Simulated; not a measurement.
## LaBi under changes of volume

One of the cells (35.368 Å³/atom); the others are scaled copies at fixed shape and fractional positions:

```xyz
2
Lattice="0.0000 3.2825 3.2825 3.2825 0.0000 3.2825 3.2825 3.2825 0.0000" Properties=species:S:1:pos:R:3 pbc="T T T"
Bi    3.2825    3.2825    3.2825
La    0.0000    0.0000    0.0000
```

- Program: an electronic-structure code
- Functional: LDA
- Potentials or basis: all-electron LAPW, scalar-relativistic
- Cutoff: 163 eV (chosen from the basis error)
- Basis error allowed: 0.001 eV/atom
- k mesh: 7 × 7 × 7
- Occupations: fermi-dirac, width 0.05 eV
- Spin: no spin polarisation

```tsv
volume (Å³/atom)	energy over the lowest point (meV/atom)	pressure (GPa)
33.246	6.88	2.1
33.954	0.67	0.7
34.661	0.00	-0.4
35.368	4.30	-1.5
36.076	13.05	-2.4
36.783	25.76	-3.3
37.490	?	?
```

Problem. What does the run at 37.490 Å³/atom give?

Solution. Energy over the lowest point 42.01 meV/atom; pressure -4.1 GPa.

Worked out: A Birch-Murnaghan fit of order 3 (a polynomial in V^(-2/3)) to the other rows has its minimum at 34.39 Å³/atom with B0 = V·E''(V) = 57 GPa and B' = 4.4. It gives 42.03 meV/atom at 37.490 Å³/atom, against the run's 42.01, and -dE/dV = -4.1 GPa, against -4.1.

Energies are extrapolated to zero smearing.

Timing: 7 timed runs behind this (LDA single point; inputs of 2 atoms) took 3.5 to 4.3 s of wall time each (median 3.5 s), on 2 threads of Arm Neoverse V2. Launch command: `dft run input.yaml --threads 2 --pin off --max-ram 6144MiB --backend cpu --events-out ev --progress --plain --runs-dir out`. The hosts were shared, so the times are rough. The program was a development build.
